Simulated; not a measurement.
Calculated gradients around a point defect for SnO2 with Ta replacing Sn

Defect: Ta replacing Sn, cell charge +1, 36 atoms; a supercell of SnO2 (rutile type, P4_2/mnm) built from a computed structure from the Materials Project (it need not be an observed phase), with all atoms left at the host's positions.

```cif
data_TaSn11O24
_symmetry_space_group_name_H-M 'Pmmm'
_symmetry_Int_Tables_number 47
_cell_length_a 6.7385
_cell_length_b 6.7385
_cell_length_c 9.6225
_cell_angle_alpha 90.000
_cell_angle_beta 90.000
_cell_angle_gamma 90.000
loop_
_atom_site_label
_atom_site_type_symbol
_atom_site_symmetry_multiplicity
_atom_site_Wyckoff_symbol
_atom_site_fract_x
_atom_site_fract_y
_atom_site_fract_z
Ta Ta 1 b 0.5000 0.0000 0.0000
Sn2 Sn 2 s 0.5000 0.0000 0.3333
Sn4 Sn 1 e 0.0000 0.5000 0.0000
Sn5 Sn 2 r 0.0000 0.5000 0.3333
Sn7 Sn 2 q 0.0000 0.0000 0.8333
Sn9 Sn 1 c 0.0000 0.0000 0.5000
Sn10 Sn 2 t 0.5000 0.5000 0.8333
Sn12 Sn 1 h 0.5000 0.5000 0.5000
O13 O 2 o 0.5000 0.3060 0.0000
O14 O 4 v 0.5000 0.3060 0.3333
O16 O 2 m 0.0000 0.8060 0.0000
O17 O 4 u 0.0000 0.8060 0.3333
O25 O 4 w 0.3060 0.0000 0.8333
O27 O 2 j 0.3060 0.0000 0.5000
O28 O 4 x 0.8060 0.5000 0.8333
O30 O 2 l 0.8060 0.5000 0.5000
```

One atom of each set is listed.

Level of theory: DFT, PBE, plane waves and PAW, scalar-relativistic, 420 eV cutoff, Γ-centred 3×3×2 k-points, Fermi–Dirac smearing 0.01 eV, cell charge +1.

C_Q = eQV_zz/h, which is 24.18 MHz for Q = 1 b and V_zz = 10²¹ V/m²; η = (V_xx − V_yy)/V_zz.

Moments used: Q(181Ta) = 3170 mb; Q(17O) = -25.58 mb. A dash for C_Q marks nuclei without such a moment.

The last gradient column comes from a run on the pure host: its own cell of 6 atoms at the same lattice, PBE, 7×7×10 k-points, atoms as given. Small differences can come from the two k-meshes. Its pressure is 7 GPa.

Q: List the sites by distance from the defect with their parameters.

A: The run is not spin-polarised.

| site | atoms alike | distance (Å) | to the next image (Å) | V_zz (10²¹ V/m²) | η | C_Q (MHz) | V_zz (η) in the pure host |
| --- | --- | --- | --- | --- | --- | --- | --- |
| Ta | 1 | 0.00 | 6.74 | 21.7 | 0.37 | 1663 | Sn 5.50 (0.71) |
| O13 | 2 | 2.06 | 4.68 | -7.26 | 0.22 | 4.49 | -10.81 (0.13) |
| O25 | 4 | 2.07 | 5.66 | -6.84 | 0.64 | 4.23 | -10.81 (0.13) |
| Sn2 | 2 | 3.21 | 6.41 | 5.37 | 0.02 | – | 5.50 (0.71) |
| O16 | 2 | 3.61 | 3.61 | -10.58 | 0.11 | 6.54 | -10.81 (0.13) |
| Sn7 | 2 | 3.73 | 3.73 | -6.88 | 0.05 | – | 5.50 (0.71) |
| Sn9 | 1 | 5.87 | 5.87 | 5.77 | 0.63 | – | 5.50 (0.71) |
| O30 | 2 | 6.23 | 6.23 | -11.03 | 0.15 | 6.82 | -10.81 (0.13) |

The nearest sites are listed, then the nearest (where missing) and the farthest of each element: 8 of 16 sites, with |V_zz| up to 11.22 on the others.

Against the pure host, among the host's own atoms, the gradient tensor moves most on Sn7 at 3.73 Å, by 4.08 along its most changed direction (V_zz from 5.50 to -6.88, now along another axis); on O30, the farthest listed (6.23 Å), it moves by 0.25. On Sn7 the largest value lies along another axis than in the host, so the two V_zz can't be compared directly.

The impurity has 6 O at 2.06–2.07 Å.

The defect repeats with the cell of 36 atoms, so it feels its images. O16, Sn7, Sn9 and O30 lie about as near to a second image as to the first, so V_zz and η there (zeros too) aren't those beside a lone defect. A uniform background compensates the cell's charge. Without spin–orbit coupling the gradients at and beside Ta can be off by some per cent, at some sites by more. The cell keeps the host's lattice, and with the defect in it the PBE pressure is 6 GPa (in a charged cell this depends on the convention for the mean potential). The neighbours have not yet relaxed around the defect (largest force 2.1 eV/Å), and relaxing can change the values around it severalfold.

Hardware: 1 thread of Arm Neoverse V1 (aarch64; 8 cores open to the job, memory cap 3.0 GiB, no GPU), a shared host with a load of 0.5 a core. Wall time 98 s, CPU time 98 s, peak memory 1.1 GiB.
